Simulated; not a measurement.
All cells below were computed with PBE (plane-wave PAW, no spin polarisation, atoms fixed as given).

Problem. Which of them gave these results: no gap, pressure 2.1 GPa, largest force 0.03 eV/Å, largest positive Bader charge +1.66 e?
A.
SiO2 (420 eV, 6×6×9 mesh on the cell that ran, as a rule the primitive one, fermi-dirac 0.1 eV)
```
Si O
1.0
     4.18980    0.00000    0.00000
     0.00000    4.18980    0.00000
     0.00000    0.00000    2.67347
Si O
2 4
Direct
  0.00000 0.00000 0.00000
  0.50000 0.50000 0.50000
  0.30615 0.30615 0.00000
  0.19385 0.80615 0.50000
  0.69385 0.69385 0.00000
  0.80615 0.19385 0.50000
```
B.
LuIO (420 eV, 7×7×3 mesh on the cell that ran, as a rule the primitive one, fermi-dirac 0.1 eV)
Space group P4/nmm:1 (No. 129). a = 3.921 Å, b = 3.921 Å, c = 9.338 Å, α = 90.00°, β = 90.00°, γ = 90.00°
```json
{"atom": "Lu", "site": "2c", "symmetry": "4mm", "x": "0.0000", "y": "0.5000", "z": "0.3839"}
{"atom": "I", "site": "2c", "symmetry": "4mm", "x": "0.5000", "y": "0.0000", "z": "0.1792"}
{"atom": "O", "site": "2b", "symmetry": "-4m2", "x": "0.0000", "y": "0.0000", "z": "0.5000"}
```
C.
YGeAu (420 eV, 9×9×5 mesh on the cell that ran, as a rule the primitive one, fermi-dirac 0.1 eV)
Space group P6_3mc (No. 186). a = 4.432 Å, b = 4.432 Å, c = 7.345 Å, α = 90.00°, β = 90.00°, γ = 120.00°
```
atom  site  symmetry       x       y       z
  Ge    2b       3m.  0.3333  0.6667  0.3250
  Au    2b       3m.  0.3333  0.6667  0.7500
   Y    2a       3m.  0.0000  0.0000  0.5341
```

Solution. C. The others gave LuIO: gap 3.31 eV, -1.9 GPa; SiO2: gap 5.49 eV, 8.3 GPa.

Origins: LuIO, a database entry at a rescaled volume; YGeAu, a database entry at a rescaled volume; SiO2, a database entry at a rescaled volume. Caveats for one or more cells: no spin-orbit coupling, which can shift this gap by tenths of an eV.

Time and hardware: 3 timed runs behind this (inputs of 6 atoms) took 42 to 85 s of wall time each, on one thread (processor not recorded). The program was a development build.
